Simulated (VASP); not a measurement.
# CoS in VASP: further runs, part 2 of 2

VASP 6.6.1. Earlier steps stand in the parts before.

**3. Single point, PBE, collinear spin, ferromagnetic start**

The input, INCAR:

```
ALGO = Normal
DIPOL = 0.5 0.5 0.500
EDIFF = 0.001
ENCUT = 400
GGA = PE
IDIPOL = 3
ISIF = 2
ISMEAR = 1
ISPIN = 2
LASPH = T
LCHARG = F
LDIPOL = T
LMAXMIX = 4
LORBIT = 11
LREAL = F
LVACPOTAV = T
LVHAR = T
LWAVE = F
MAGMOM = 0 0 2 2
NBANDS = 27
NELM = 120
PREC = Accurate
SIGMA = 0.1
```

The input, KPOINTS:

```
k-points
0
Gamma
  11 11 1
```

The input, POSCAR:

```
CoS
1.0
    3.6233752500      0.0000000000      0.0000000000
    0.0000000000      3.6233752500      0.0000000000
    0.0000000000      0.0000000000     14.3551049466
S Co
2 2
Direct
    0.5000000000      0.0000000000      0.4179697761
    0.0000000000      0.5000000000      0.5820302239
    0.5000000000      0.5000000000      0.5000000000
    0.0000000000      0.0000000000      0.5000000000
```

Potentials or basis: VASP PAW PBE potentials, release 64 (S, Co).

Run with:

```
$ cat potpaw_PBE.64/S/POTCAR potpaw_PBE.64/Co/POTCAR > POTCAR
$ mpirun -np 1 vasp_std > vasp.out
```

OUTCAR:

```text
EDIFF = 0.001
   ENCUT = 400
   GGA = PE
   ISIF = 2
   ISMEAR = 1
   ISPIN = 2
   LASPH = T
   LORBIT = 11
   LREAL = F
   NELM = 120
   PREC = Accurate

 Found     21 irreducible k-points:

 Following reciprocal coordinates:
            Coordinates               Weight
  0.000000  0.000000  0.000000      1.000000
  0.090909  0.000000  0.000000      4.000000
  0.181818  0.000000  0.000000      4.000000
  0.272727  0.000000  0.000000      4.000000
  0.363636  0.000000  0.000000      4.000000
  0.454545  0.000000  0.000000      4.000000
   k-points           NKPTS =     21   k-points in BZ     NKDIM =     21   number of bands    NBANDS=     27
   number of dos      NEDOS =    301   number of ions     NIONS =      4
   total plane-waves  NPLWV =  55296
   dimension x,y,z NGX =    24 NGY =   24 NGZ =   96
   dimension x,y,z NGXF=    48 NGYF=   48 NGZF=  192
   ions per type =               2   2
   NGX,Y,Z   is equivalent  to a cutoff of  11.01, 11.01, 11.12 a.u.
   NGXF,Y,Z  is equivalent  to a cutoff of  22.02, 22.02, 22.24 a.u.
 SYSTEM =  unknown system
   PREC   = accura    normal or accurate (medium, high low for compatibility)
   ISTART =      0    job   : 0-new  1-cont  2-samecut
   ICHARG =      2    charge: 1-file 2-atom 10-const
   ISPIN  =      2    spin polarized calculation?
   LNONCOLLINEAR =      F non collinear calculations
   LSORBIT =      F    spin-orbit coupling
   LASPH  =      T    aspherical Exc in radial PAW
   ENCUT  =  400.0 eV  29.40 Ry    5.42 a.u.   5.91  5.91 23.41*2*pi/ulx,y,z
   NELM   =    120;   NELMIN=  2; NELMDL= -5     # of ELM steps
   EDIFF  = 0.1E-02   stopping-criterion for ELM
   LREAL  =      F    real-space projection
   EDIFFG = 0.1E-01   stopping-criterion for IOM
   NSW    =      0    number of steps for IOM
   IBRION =     -1    ionic relax: 0-MD 1-quasi-New 2-CG
   NFREE  =      0    steps in history (QN), initial steepest desc. (CG)
   ISIF   =      2    stress and relaxation
   ISYM   =      2    0-nonsym 1-usesym 2-fastsym
   POTIM  = 0.5000    time-step for ionic-motion
   TEBEG  =    0.0;   TEEND  =   0.0 temperature during run
   PSTRESS=    0.0 pullay stress
   NELECT =      30.0000    total number of electrons
   NUPDOWN=      -1.0000    fix difference up-down
   EMIN   =  10.00;   EMAX   =-10.00  energy-range for DOS
[... 42 lines left out ...]
 fundamental gap:      0.0003494085
 Fermi energy:        -0.7264667325

 spin component 1

 k-point     1 :       0.0000    0.0000    0.0000
  band No.  band energies     occupation
      1     -16.0557      1.00000
      2     -14.7475      1.00000
      3      -6.7741      1.00000
      4      -6.5823      1.00000
      5      -6.0645      1.00000
      6      -6.0645      1.00000
[... 169 lines left out ...]
     26       7.4387      0.00000
     27       7.4952      0.00000

 [... further k-points ...]

 spin component 2

 k-point     1 :       0.0000    0.0000    0.0000
  band No.  band energies     occupation
      1     -16.0281      1.00000
      2     -14.7130      1.00000
      3      -6.6685      1.00000
      4      -6.4924      1.00000
      5      -5.9053      1.00000
      6      -5.9053      1.00000
[... 169 lines left out ...]
     26       7.5039      0.00000
     27       7.5808      0.00000

 [... further k-points ...]

------------------------ aborting loop because EDIFF is reached ----------------------------------------

  FORCE on cell =-STRESS in cart. coord.  units (eV):
  Direction    XX          YY          ZZ          XY          YZ          ZX
  --------------------------------------------------------------------------------------
  -------------------------------------------------------------------------------------
  Total        0.9461442      0.9461442      1.0081785      0.0000000      0.0000000      0.0000000
  in kB        8.0433120      8.0433120      8.5706747      0.0000000      0.0000000      0.0000000
  external PRESSURE =       8.2190995 kB  Pullay stress =       0.0000000 kB

 VOLUME and BASIS-vectors are now :
 -----------------------------------------------------------------------------
  energy-cutoff  :      400.00
  volume of cell :      188.47
      direct lattice vectors                 reciprocal lattice vectors
     3.623375250  0.000000000  0.000000000     0.275985768  0.000000000  0.000000000
     0.000000000  3.623375250  0.000000000     0.000000000  0.275985768  0.000000000
     0.000000000  0.000000000 14.355104947     0.000000000  0.000000000  0.069661629

 POSITION                                       TOTAL-FORCE (eV/Angst)
 -----------------------------------------------------------------------------------
      1.81169      0.00000      6.00000        -0.000000      0.000000     -0.465937
      0.00000      1.81169      8.35510         0.000000      0.000000      0.465937
      1.81169      1.81169      7.17755         0.000000     -0.000000     -0.000000
      0.00000      0.00000      7.17755        -0.000000      0.000000     -0.000000
 -----------------------------------------------------------------------------------
    total drift:                                0.000000      0.000000      0.000000

  FREE ENERGIE OF THE ION-ELECTRON SYSTEM (eV)
  ---------------------------------------------------
  free  energy   TOTEN  =       -24.0066652833 eV

  energy  without entropy=      -24.0075218547  energy(sigma->0) =      -24.00695081

 total charge

# of ion       s       p       d       tot
------------------------------------------
    1        1.346   2.331   0.000   3.677
    2        1.346   2.331   0.000   3.677
    3        0.454   0.600   7.496   8.549
    4        0.454   0.600   7.496   8.549
--------------------------------------------------
tot          3.600   5.861  14.992  24.453

 magnetization (x)

# of ion       s       p       d       tot
------------------------------------------
    1        0.001   0.023   0.000   0.024
    2        0.001   0.023   0.000   0.024
    3        0.005   0.001   0.447   0.453
    4        0.005   0.001   0.447   0.453
--------------------------------------------------
tot          0.013   0.047   0.895   0.955
```

OSZICAR:

```text
N       E                     dE             d eps       ncg     rms          rms(c)
DAV:   1     0.201674312490E+03    0.20167E+03   -0.10217E+04  2268   0.769E+02
DAV:   2    -0.164658546089E+01   -0.20332E+03   -0.18859E+03  2474   0.214E+02
DAV:   3    -0.250818610450E+02   -0.23435E+02   -0.22884E+02  2774   0.816E+01
DAV:   4    -0.258961130208E+02   -0.81425E+00   -0.81109E+00  2965   0.178E+01
DAV:   5    -0.259239193452E+02   -0.27806E-01   -0.27796E-01  3138   0.312E+00    0.220E+01
DAV:   6    -0.276700704859E+02   -0.17462E+01   -0.29152E+01  2917   0.802E+01    0.218E+01
DAV:   7    -0.227573227368E+02    0.49127E+01   -0.16990E+01  2757   0.766E+01    0.840E+00
DAV:   8    -0.213936273294E+02    0.13637E+01   -0.27493E+00  2759   0.114E+01    0.311E+00
DAV:   9    -0.221059489372E+02   -0.71232E+00   -0.38855E-01  2882   0.492E+00    0.191E+00
DAV:  10    -0.230574299768E+02   -0.95148E+00   -0.54431E-01  2727   0.399E+00    0.853E-01
DAV:  11    -0.236933467165E+02   -0.63592E+00   -0.33830E-01  2608   0.242E+00    0.585E-01
DAV:  12    -0.238402285086E+02   -0.14688E+00   -0.41836E-02  2750   0.984E-01    0.461E-01
DAV:  13    -0.239238901801E+02   -0.83662E-01   -0.18528E-02  2459   0.525E-01    0.300E-01
DAV:  14    -0.239927461699E+02   -0.68856E-01   -0.18490E-02  2555   0.513E-01    0.135E-01
DAV:  15    -0.240041666454E+02   -0.11420E-01   -0.20912E-03  2303   0.218E-01    0.673E-02
DAV:  16    -0.240059239207E+02   -0.17573E-02   -0.25864E-04  2058   0.964E-02    0.330E-02
DAV:  17    -0.240066652833E+02   -0.74136E-03   -0.95486E-05  1818   0.549E-02
   1 F= -.24006665E+02 E0= -.24006951E+02  d E =0.856571E-03  mag=     0.9665
```

Hardware: 1 thread of Intel Xeon 6975P-C (Granite Rapids), shared host.

These settings aren't checked as converged: the numbers below hold their error.

Results:

```yaml
Free_energy: -24.0067 eV
Largest_force: 0.466 eV/Å
Band_gap_on_the_k_mesh: none (metal or under the smearing width)
Net_moment: 0.97 μB per cell
Site_moments: S +0.02; Co +0.45 μB
Valence_electrons_inside_the_program's_atomic_spheres: S 3.68; Co 8.55
```

**4. Single point, PBE, collinear spin, ferromagnetic start**

This run uses another cell than the first one, of 33.99 Å³/atom, 0.721 times its volume.

INCAR, as its differences from that of step 3:

```diff
@@ -2,3 +2,3 @@
 DIPOL = 0.5 0.5 0.500
-EDIFF = 0.001
+EDIFF = 1E-7
 ENCUT = 400
```

The input, KPOINTS:

```
k-points
0
Gamma
  14 14 1
```

The input, POSCAR:

```
CoS
1.0
    3.6233752500      0.0000000000      0.0000000000
    0.0000000000      3.6233752500      0.0000000000
    0.0000000000      0.0000000000     10.3551049466
S Co
2 2
Direct
    0.5000000000      0.0000000000      0.3862829030
    0.0000000000      0.5000000000      0.6137170970
    0.5000000000      0.5000000000      0.5000000000
    0.0000000000      0.0000000000      0.5000000000
```

Run with:

```
$ cat potpaw_PBE.64/S/POTCAR potpaw_PBE.64/Co/POTCAR > POTCAR
$ mpirun -np 1 vasp_std > vasp.out
```

These settings aren't checked as converged: the numbers below hold their error.

What came out:

| Quantity | Value |
| --- | --- |
| Free energy | -24.0080 eV |
| Largest force | 0.456 eV/Å |
| Band gap on the k mesh | none (metal or under the smearing width) |
| Net moment | 0.99 μB per cell |
| Site moments | S +0.03; Co +0.47 μB |
| Valence electrons inside the program's atomic spheres | S 3.68; Co 8.55 |
| Work function of the upper face | 4.57 eV |
| Work function of the lower face | 4.57 eV |

**5. Single point, PBE, collinear spin, ferromagnetic start**

This run uses another cell than the first one, of 40.55 Å³/atom, 0.861 times its volume.

INCAR is that of step 4.

KPOINTS is that of step 4.

The input, POSCAR:

```
CoS
1.0
    3.6233752500      0.0000000000      0.0000000000
    0.0000000000      3.6233752500      0.0000000000
    0.0000000000      0.0000000000     12.3551049466
S Co
2 2
Direct
    0.5000000000      0.0000000000      0.4046910181
    0.0000000000      0.5000000000      0.5953089819
    0.5000000000      0.5000000000      0.5000000000
    0.0000000000      0.0000000000      0.5000000000
```

Run with:

```
$ cat potpaw_PBE.64/S/POTCAR potpaw_PBE.64/Co/POTCAR > POTCAR
$ mpirun -np 1 vasp_std > vasp.out
```

Hardware: 1 thread of Intel Xeon 6975P-C (Granite Rapids), shared host.

The run converged, but some of its settings lie outside the range that counts as converged, so its numbers aren't taken as properties of the slab.

What came out:

| Item | Value |
| --- | --- |
| Free energy | -24.0073 eV |
| Largest force | 0.456 eV/Å |
| Band gap on the k mesh | none (metal or under the smearing width) |
| Net moment | 0.99 μB per cell |
| Site moments | S +0.03; Co +0.47 μB |
| Valence electrons inside the program's atomic spheres | S 3.68; Co 8.55 |
| Work function of the upper face | 4.57 eV |
| Work function of the lower face | 4.57 eV |

**6. Single point, PBE, collinear spin, ferromagnetic start**

INCAR is that of step 5.

KPOINTS is that of step 5.

The input, POSCAR:

```
CoS
1.0
    3.6233752500      0.0000000000      0.0000000000
    0.0000000000      3.6233752500      0.0000000000
    0.0000000000      0.0000000000     14.3551049466
S Co
2 2
Direct
    0.5000000000      0.0000000000      0.4179697761
    0.0000000000      0.5000000000      0.5820302239
    0.5000000000      0.5000000000      0.5000000000
    0.0000000000      0.0000000000      0.5000000000
```

Potentials or basis: VASP PAW PBE potentials, release 64 (S, Co).

Run with:

```
$ cat potpaw_PBE.64/S/POTCAR potpaw_PBE.64/Co/POTCAR > POTCAR
$ mpirun -np 1 vasp_std > vasp.out
```

Hardware: 1 thread of Intel Xeon 6975P-C (Granite Rapids), shared host.

These settings aren't checked as converged: the numbers below hold their error.

Results:

```yaml
Free_energy: -24.0071 eV
Largest_force: 0.456 eV/Å
Band_gap_on_the_k_mesh: none (metal or under the smearing width)
Net_moment: 0.99 μB per cell
Site_moments: S +0.03; Co +0.47 μB
Valence_electrons_inside_the_program's_atomic_spheres: S 3.68; Co 8.55
Work_function_of_the_upper_face: 4.57 eV
Work_function_of_the_lower_face: 4.57 eV
```

**7. Single point, PBE, collinear spin, ferromagnetic start**

This run uses another cell than the first one, of 66.81 Å³/atom, 1.418 times its volume.

INCAR is that of step 6.

KPOINTS is that of step 6.

The input, POSCAR:

```
CoS
1.0
    3.6233752500      0.0000000000      0.0000000000
    0.0000000000      3.6233752500      0.0000000000
    0.0000000000      0.0000000000     20.3551049466
S Co
2 2
Direct
    0.5000000000      0.0000000000      0.4421495258
    0.0000000000      0.5000000000      0.5578504742
    0.5000000000      0.5000000000      0.5000000000
    0.0000000000      0.0000000000      0.5000000000
```

Potentials or basis: VASP PAW PBE potentials, release 64 (S, Co).

Run with:

```
$ cat potpaw_PBE.64/S/POTCAR potpaw_PBE.64/Co/POTCAR > POTCAR
$ mpirun -np 1 vasp_std > vasp.out
```

OUTCAR:

```text
EDIFF = 1E-7
   ENCUT = 400
   GGA = PE
   ISIF = 2
   ISMEAR = 1
   ISPIN = 2
   LASPH = T
   LORBIT = 11
   LREAL = F
   NELM = 120
   PREC = Accurate

 Found     36 irreducible k-points:

 Following reciprocal coordinates:
            Coordinates               Weight
  0.000000  0.000000  0.000000      1.000000
  0.071429  0.000000  0.000000      4.000000
  0.142857  0.000000  0.000000      4.000000
[... 460 lines left out ...]
  energy-cutoff  :      400.00
  volume of cell :      267.24
      direct lattice vectors                 reciprocal lattice vectors
     3.623375250  0.000000000  0.000000000     0.275985768  0.000000000  0.000000000
     0.000000000  3.623375250  0.000000000     0.000000000  0.275985768  0.000000000
     0.000000000  0.000000000 20.355104947     0.000000000  0.000000000  0.049127725

 POSITION                                       TOTAL-FORCE (eV/Angst)
 -----------------------------------------------------------------------------------
      1.81169      0.00000      9.00000        -0.000000      0.000000     -0.456509
      0.00000      1.81169     11.35510         0.000000     -0.000000      0.456509
      1.81169      1.81169     10.17755        -0.000000     -0.000000      0.000000
      0.00000      0.00000     10.17755         0.000000      0.000000      0.000000
 -----------------------------------------------------------------------------------
    total drift:                                0.000000      0.000000      0.000000

  FREE ENERGIE OF THE ION-ELECTRON SYSTEM (eV)
  ---------------------------------------------------
  free  energy   TOTEN  =       -24.0067539942 eV

  energy  without entropy=      -24.0066363817  energy(sigma->0) =      -24.00671479

 vacuum level on the upper side and lower side of the slab         2.728         2.728

 total charge

# of ion       s       p       d       tot
------------------------------------------
    1        1.346   2.331   0.000   3.677
    2        1.346   2.331   0.000   3.677
    3        0.454   0.599   7.496   8.550
    4        0.454   0.599   7.496   8.550
--------------------------------------------------
tot          3.600   5.861  14.993  24.454

 magnetization (x)

# of ion       s       p       d       tot
------------------------------------------
    1        0.001   0.024   0.000   0.025
    2        0.001   0.024   0.000   0.025
    3        0.005   0.001   0.459   0.465
    4        0.005   0.001   0.459   0.465
--------------------------------------------------
tot          0.013   0.049   0.917   0.979
```

stdout:

```text
POSCAR found type information on POSCAR S Co
 POSCAR found :  2 types and       4 ions
 scaLAPACK will be used
 LDA part: xc-table for (Slater+PW92), standard interpolation
 POSCAR, INCAR and KPOINTS ok, starting setup
 FFT: planning ... GRIDC
 FFT: planning ... GRID_SOFT
 FFT: planning ... GRID
 WAVECAR not read
 entering main loop
 -----------------------------------------------------------------------------
|                                                                             |
|           W    W    AA    RRRRR   N    N  II  N    N   GGGG   !!!           |
|           W    W   A  A   R    R  NN   N  II  NN   N  G    G  !!!           |
|           W    W  A    A  R    R  N N  N  II  N N  N  G       !!!           |
|           W WW W  AAAAAA  RRRRR   N  N N  II  N  N N  G  GGG   !            |
|           WW  WW  A    A  R   R   N   NN  II  N   NN  G    G                |
|           W    W  A    A  R    R  N    N  II  N    N   GGGG   !!!           |
|                                                                             |
|     Did not find any points to average over, which means that no vacuum     |
|     field-free region was found. Please increase the size of  your cell     |
|     in the dimension of the dipole correction to obtain accurate            |
|     workfunction values.                                                    |
|                                                                             |
 -----------------------------------------------------------------------------
```

Hardware: 1 thread of Intel Xeon 6975P-C (Granite Rapids), shared host.

These settings aren't checked as converged: the numbers below hold their error.

What came out:

```yaml
Free_energy: -24.0068 eV
Largest_force: 0.457 eV/Å
Band_gap_on_the_k_mesh: none (metal or under the smearing width)
Net_moment: 0.99 μB per cell
Site_moments: S +0.03; Co +0.47 μB
Valence_electrons_inside_the_program's_atomic_spheres: S 3.68; Co 8.55
Work_function_of_the_upper_face: 4.57 eV
Work_function_of_the_lower_face: 4.57 eV
```
